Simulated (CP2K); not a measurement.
# GaAs (F-43m) in CP2K: notebook

Runs on GaAs. Level: PBE. Tasks: band structure.

Program: CP2K 2026.2. These are calculated values, not measurements. Logs are shortened: lines on timing, memory, paths and dates and some standing lists are left out, and cuts for length are marked.

**What was measured.**

“Evidence of valence band perturbations in GaAsN/GaAs(001): A combined variable-angle spectroscopic ellipsometry and modulated photoreflectance investigation”, 2008, arxiv:0805.2212 reports, for a bulk crystal of GaAs at 300 K: band gap 1.412 ± 0.01 eV (direct).

The runs below are set against these values where they give the same quantity.

### 1 The crystal as given

It takes space group F-43m (No. 216, cubic). The conventional cell has a = 5.654 Å, b = 5.654 Å, c = 5.654 Å, α = 90.00°, β = 90.00°, γ = 90.00°. As (site symmetry -43m) has 4 Ga at 2.45 Å as nearest neighbours. Ga (site symmetry -43m) is surrounded by 4 As at 2.45 Å.

### 2 Band structure, PBE

Contents of gaas_bands.inp:

```
&GLOBAL
  PROJECT gaas_bands
  RUN_TYPE ENERGY_FORCE
  PRINT_LEVEL LOW
&END GLOBAL
&FORCE_EVAL
  METHOD QS
  STRESS_TENSOR ANALYTICAL
  &DFT
    BASIS_SET_FILE_NAME BASIS_MOLOPT
    POTENTIAL_FILE_NAME GTH_POTENTIALS
    &MGRID
      CUTOFF 450
      REL_CUTOFF 60
      NGRIDS 5
    &END MGRID
    &QS
      METHOD GPW
      EPS_DEFAULT 1.0E-10
    &END QS
    &KPOINTS
      SCHEME MONKHORST-PACK 8 8 8
      GAMMA_CENTERED T
      SYMMETRY T
      SYMMETRY_BACKEND SPGLIB
    &END KPOINTS
    &SCF
      SCF_GUESS ATOMIC
      EPS_SCF 1.0E-6
      MAX_SCF 100
      ADDED_MOS 10
      CHOLESKY OFF
      EPS_EIGVAL 1.0E-7
      &DIAGONALIZATION ON
        ALGORITHM STANDARD
      &END DIAGONALIZATION
      &MIXING ON
        METHOD BROYDEN_MIXING
        ALPHA 0.4
        BETA 1.5
        NBUFFER 8
      &END MIXING
      &SMEAR ON
        METHOD FERMI_DIRAC
        ELECTRONIC_TEMPERATURE 580.23
      &END SMEAR
    &END SCF
    &XC
      &XC_FUNCTIONAL
        &GGA_X_PBE
        &END GGA_X_PBE
        &GGA_C_PBE
        &END GGA_C_PBE
      &END XC_FUNCTIONAL
    &END XC
    &PRINT
      &KPOINTS ON
      &END KPOINTS
      &MULLIKEN ON
      &END MULLIKEN
      &MO ON
        ENERGIES T
        OCCUPATION_NUMBERS T
        &EACH
          QS_SCF 0
        &END EACH
        ADD_LAST NUMERIC
      &END MO
      &LOWDIN ON
      &END LOWDIN
      &HIRSHFELD ON
        SHAPE_FUNCTION DENSITY
      &END HIRSHFELD
      &BAND_STRUCTURE
        FILE_NAME bands.bs
        ADDED_MOS 6
        &KPOINT_SET
          UNITS B_VECTOR
          NPOINTS 10
          SPECIAL_POINT GAMMA 0.00000000 0.00000000 0.00000000
          SPECIAL_POINT X 0.50000000 0.00000000 0.50000000
          SPECIAL_POINT W 0.50000000 0.25000000 0.75000000
          SPECIAL_POINT K 0.37500000 0.37500000 0.75000000
          SPECIAL_POINT GAMMA 0.00000000 0.00000000 0.00000000
          SPECIAL_POINT L 0.50000000 0.50000000 0.50000000
          SPECIAL_POINT U 0.62500000 0.25000000 0.62500000
          SPECIAL_POINT W 0.50000000 0.25000000 0.75000000
          SPECIAL_POINT L 0.50000000 0.50000000 0.50000000
          SPECIAL_POINT K 0.37500000 0.37500000 0.75000000
        &END KPOINT_SET
        &KPOINT_SET
          UNITS B_VECTOR
          NPOINTS 10
          SPECIAL_POINT U 0.62500000 0.25000000 0.62500000
          SPECIAL_POINT X 0.50000000 0.00000000 0.50000000
        &END KPOINT_SET
      &END BAND_STRUCTURE
    &END PRINT
  &END DFT
  &SUBSYS
    &CELL
      A 3.9977696088 0.0000000000 0.0000000000
      B 1.9988848044 3.4621700397 0.0000000000
      C 1.9988848044 1.1540566799 3.2641652169
      PERIODIC XYZ
    &END CELL
    &COORD
      SCALED
      As  0.7500000000 0.7500000000 0.7500000000
      Ga  0.0000000000 0.0000000000 0.0000000000
    &END COORD
    &KIND As
      BASIS_SET DZVP-MOLOPT-SR-GTH-q5
      POTENTIAL GTH-PBE-q5
    &END KIND
    &KIND Ga
      BASIS_SET DZVP-MOLOPT-SR-GTH-q13
      POTENTIAL GTH-PBE-q13
    &END KIND
    &PRINT
      &ATOMIC_COORDINATES ON
      &END ATOMIC_COORDINATES
      &CELL ON
      &END CELL
    &END PRINT
  &END SUBSYS
  &PRINT
    &FORCES ON
    &END FORCES
    &STRESS_TENSOR ON
    &END STRESS_TENSOR
  &END PRINT
&END FORCE_EVAL
```

Potentials or basis: GTH_POTENTIALS As GTH-PBE-q5, Ga GTH-PBE-q13; DZVP-MOLOPT-SR-GTH basis.

On the command line:

```sh
OMP_NUM_THREADS=1 cp2k.psmp -i gaas_bands.inp -o gaas_bands.out
```

gaas_bands.out:

```text

 CP2K| version string:                                       CP2K version 2026.2
 CP2K| Input file name                                            gaas_bands.inp

 GLOBAL| Force Environment number                                              1
 GLOBAL| Basis set file name                                        BASIS_MOLOPT
 GLOBAL| Potential file name                                      GTH_POTENTIALS
 GLOBAL| MM Potential file name                                     MM_POTENTIAL
 GLOBAL| Coordinate file name                                      __STD_INPUT__
 GLOBAL| Method name                                                        CP2K
 GLOBAL| Project name                                                 gaas_bands
 GLOBAL| Run type                                                   ENERGY_FORCE
 GLOBAL| FFT library                                                       FFTW3
 GLOBAL| Diagonalization library                                       ScaLAPACK
 GLOBAL| Cholesky decomposition library                                ScaLAPACK
 GLOBAL| DGEMM library                                                      BLAS
 GLOBAL| Direct generalized diagonalization requested                          F
 GLOBAL| Matrix multiplication library                                 ScaLAPACK
 GLOBAL| Global print level                                                  LOW
 GLOBAL| Total number of message passing processes                             1
 GLOBAL| Number of threads for this process                                    1
 GLOBAL| CPU model name                                                  UNKNOWN

 CELL| Volume [angstrom^3]:                                            45.179174
 CELL| Vector a [angstrom]:       3.998     0.000     0.000   |a| =     3.997770
 CELL| Vector b [angstrom]:       1.999     3.462     0.000   |b| =     3.997770
 CELL| Vector c [angstrom]:       1.999     1.154     3.264   |c| =     3.997770
 CELL| Angle (b,c), alpha [degree]:                                    60.000000
 CELL| Angle (a,c), beta  [degree]:                                    60.000000
 CELL| Angle (a,b), gamma [degree]:                                    60.000000
 CELL| Numerically orthorhombic:                                              NO
 CELL| Periodicity                                                           XYZ

 CELL_REF| Volume [angstrom^3]:                                        45.179174
 CELL_REF| Vector a [angstrom     3.998     0.000     0.000   |a| =     3.997770
 CELL_REF| Vector b [angstrom     1.999     3.462     0.000   |b| =     3.997770
 CELL_REF| Vector c [angstrom     1.999     1.154     3.264   |c| =     3.997770
 CELL_REF| Angle (b,c), alpha [degree]:                                60.000000
 CELL_REF| Angle (a,c), beta  [degree]:                                60.000000
 CELL_REF| Angle (a,b), gamma [degree]:                                60.000000
 CELL_REF| Numerically orthorhombic:                                          NO
 CELL_REF| Periodicity                                                       XYZ
[... 10 lines left out ...]

  Total number of            - Atomic kinds:                                   2
                             - Atoms:                                          2
                             - Shell sets:                                     2
                             - Shells:                                        12
                             - Primitive Cartesian functions:                 10
[... 479 lines left out ...]
 MO|     19               0.831044              22.613844               0.000000
 MO| Sum:                                                              18.000000
 MO| E(Fermi):            0.168613 a.u.          4.588201 eV
 MO| Band gap:            0.179429 a.u.          4.882525 eV

 [... the levels of further k-points ...]

 !-----------------------------------------------------------------------------!
                     Mulliken Population Analysis

 #  Atom  Element  Kind  Atomic population                           Net charge
       1     As       1          5.202900                             -0.202900
       2     Ga       2         12.797100                              0.202900
 # Total charge                             18.000000                  0.000000

 !-----------------------------------------------------------------------------!

 !-----------------------------------------------------------------------------!
                           Hirshfeld Charges

  #Atom  Element  Kind  Ref Charge     Population                    Net charge
      1       As     1       5.000          5.134                        -0.134
      2       Ga     2      13.000         12.866                         0.134

  Total Charge                                                           -0.000
 !-----------------------------------------------------------------------------!

 LOWDIN POPULATION ANALYSIS

 #  Atom  Element  Kind  Atomic population                           Net charge
       1     As       1          4.170072                              0.829928
       2     Ga       2         13.829928                             -0.829928
 # Total charge                             18.000000                  0.000000

 KPOINTS| Band Structure Calculation
 KPOINTS| Number of k-point sets                                               2
 KPOINTS| Number of added MOs/bands                                            6
 KPOINTS| Number of k-points in set    1                                      91
 KPOINTS| In units of b-vector [2pi/Bohr]
 KPOINTS| Special point     1       GAMMA     0.000000     0.000000     0.000000
 KPOINTS| Special point     2           X     0.500000     0.000000     0.500000
 KPOINTS| Special point     3           W     0.500000     0.250000     0.750000
 KPOINTS| Special point     4           K     0.375000     0.375000     0.750000
 KPOINTS| Special point     5       GAMMA     0.000000     0.000000     0.000000
 KPOINTS| Special point     6           L     0.500000     0.500000     0.500000
 KPOINTS| Special point     7           U     0.625000     0.250000     0.625000
 KPOINTS| Special point     8           W     0.500000     0.250000     0.750000
 KPOINTS| Special point     9           L     0.500000     0.500000     0.500000
 KPOINTS| Special point    10           K     0.375000     0.375000     0.750000
 KPOINTS| Number of k-points in set    2                                      11
 KPOINTS| In units of b-vector [2pi/Bohr]
 KPOINTS| Special point     1           U     0.625000     0.250000     0.625000
 KPOINTS| Special point     2           X     0.500000     0.000000     0.500000

 ENERGY| Total FORCE_EVAL ( QS ) energy [hartree]            -80.923272249792760

 FORCES| Atomic forces [hartree/bohr]
 FORCES|   Atom     x               y               z               |f|
 FORCES|      1 -5.43085372E-05 -3.13667854E-05 -2.21205258E-05   6.65027075E-05
 FORCES|      2 -4.00474905E-05 -2.31096677E-05 -1.63998886E-05   4.90592966E-05
 FORCES| Sum    -9.43560277E-05 -5.44764531E-05 -3.85204144E-05
 FORCES| Total atomic force                                       1.15561958E-04

 STRESS| Analytical stress tensor [bar]
 STRESS|                        x                   y                   z
 STRESS|      x        4.26809157799E+04   5.36623020530E+02   3.79178272007E+02
 STRESS|      y        5.36623020530E+02   4.20614239292E+04   2.19223391104E+02
 STRESS|      z        3.79178272007E+02   2.19223391104E+02   4.19067230630E+04
 STRESS| 1/3 Trace                                             4.22163542574E+04
 STRESS| Determinant                                           7.52117141922E+13

 STRESS| Eigenvectors and eigenvalues of the analytical stress tensor [bar]
 STRESS|                        1                   2                   3
 STRESS| Eigenvalues   4.17514476793E+04   4.17519991982E+04   4.31456158947E+04
 STRESS|      x          -0.307670601879     -0.488620869326      0.816448679832
 STRESS|      y           0.843716172036      0.256576099277      0.471499444670
 STRESS|      z          -0.439865686073      0.833917472739      0.333316406552
```

Run time: 24 s. Hardware: 1 thread of Arm Neoverse V2, shared host; peak memory 0.28 GiB.

Results:

| Item | Value |
| --- | --- |
| Free energy | -2202.0342 eV |
| Pressure | 4.2 GPa |
| Band gap on the k mesh | 0.50 eV, direct |
| Band gap along the path | 0.50 eV, direct |
| Mulliken charges | As -0.20; Ga +0.20 e |
| Hirshfeld charges | As -0.13; Ga +0.13 e |

Levels at the corners of the path, in eV from the valence-band top:
```tsv
point	band 5	band 6	band 7	band 8	band 9	band 10	band 11	band 12	band 13	band 14
Γ	-14.83	-12.75	0.00	0.00	0.00	0.50	3.77	3.77	3.77	10.82
X	-14.81	-10.26	-6.85	-2.70	-2.70	1.56	1.68	10.45	10.45	11.28
W	-14.82	-10.20	-6.67	-3.55	-3.37	4.67	4.84	5.61	6.35	11.42
K	-14.82	-10.30	-6.66	-3.88	-2.28	2.01	4.74	8.29	8.30	8.94
Γ	-14.83	-12.75	0.00	0.00	0.00	0.50	3.77	3.77	3.77	10.82
L	-14.82	-11.00	-6.66	-1.15	-1.15	1.01	4.75	4.75	8.85	11.45
U	-14.82	-10.30	-6.66	-3.88	-2.28	2.01	4.74	8.29	8.30	8.94
W	-14.82	-10.20	-6.67	-3.55	-3.37	4.67	4.84	5.61	6.35	11.42
L	-14.82	-11.00	-6.66	-1.15	-1.15	1.01	4.75	4.75	8.85	11.45
K	-14.82	-10.30	-6.66	-3.88	-2.28	2.01	4.74	8.29	8.30	8.94
U	-14.82	-10.30	-6.66	-3.88	-2.28	2.01	4.74	8.29	8.30	8.94
X	-14.81	-10.26	-6.85	-2.70	-2.70	1.56	1.68	10.45	10.45	11.28
```

Caveat: Mulliken charges move with the basis; the basis of atomic orbitals isn't converged, which shifts pressures, moduli and gaps; the run breaks the cell's symmetry a little.

### 3 Band structure, PBE

gaas_bands.inp, as its differences from that of step 2:

```diff
@@ -113,3 +113,3 @@
       BASIS_SET DZVP-MOLOPT-SR-GTH-q5
-      POTENTIAL GTH-PBE-q5
+      POTENTIAL GTH-PADE-q5
     &END KIND
@@ -117,3 +117,3 @@
       BASIS_SET DZVP-MOLOPT-SR-GTH-q13
-      POTENTIAL GTH-PBE-q13
+      POTENTIAL GTH-PADE-q13
     &END KIND
```

Potentials or basis: GTH_POTENTIALS As GTH-PADE-q5, Ga GTH-PADE-q13; DZVP-MOLOPT-SR-GTH basis.

On the command line:

```sh
OMP_NUM_THREADS=1 cp2k.psmp -i gaas_bands.inp -o gaas_bands.out
```

Run time: 24 s. Hardware: 1 thread of Arm Neoverse V2, shared host; peak memory 0.28 GiB.

It converged, with:

```yaml
Free_energy: -2209.3153 eV
Pressure: 2.0 GPa
Band_gap_on_the_k_mesh: 0.54 eV, direct
Band_gap_along_the_path: 0.54 eV, direct
Mulliken_charges: As -0.31; Ga +0.31 e
Hirshfeld_charges: As -0.15; Ga +0.15 e
```

Levels at the corners of the path, in eV from the valence-band top:
| point | band 6 | band 7 | band 8 | band 9 | band 10 | band 11 | band 12 | band 13 |
| --- | --- | --- | --- | --- | --- | --- | --- | --- |
| Γ | -12.72 | 0.00 | 0.00 | 0.00 | 0.54 | 3.90 | 3.90 | 3.90 |
| X | -10.31 | -6.72 | -2.63 | -2.63 | 1.71 | 1.82 | 10.46 | 10.46 |
| W | -10.26 | -6.54 | -3.46 | -3.27 | 4.71 | 4.92 | 5.73 | 6.52 |
| K | -10.35 | -6.54 | -3.78 | -2.21 | 2.15 | 4.82 | 8.35 | 8.39 |
| Γ | -12.72 | 0.00 | 0.00 | 0.00 | 0.54 | 3.90 | 3.90 | 3.90 |
| L | -11.02 | -6.55 | -1.12 | -1.12 | 1.11 | 4.88 | 4.88 | 8.92 |
| U | -10.35 | -6.54 | -3.78 | -2.21 | 2.15 | 4.82 | 8.35 | 8.39 |
| W | -10.26 | -6.54 | -3.46 | -3.27 | 4.71 | 4.92 | 5.73 | 6.52 |
| L | -11.02 | -6.55 | -1.12 | -1.12 | 1.11 | 4.88 | 4.88 | 8.92 |
| K | -10.35 | -6.54 | -3.78 | -2.21 | 2.15 | 4.82 | 8.35 | 8.39 |
| U | -10.35 | -6.54 | -3.78 | -2.21 | 2.15 | 4.82 | 8.35 | 8.39 |
| X | -10.31 | -6.72 | -2.63 | -2.63 | 1.71 | 1.82 | 10.46 | 10.46 |

Caveat: Mulliken charges move with the basis; the potentials were made for another functional, which shifts forces and pressure; the basis of atomic orbitals isn't converged, which shifts pressures, moduli and gaps; the run breaks the cell's symmetry a little.

(Continued in part 2 of 2.)
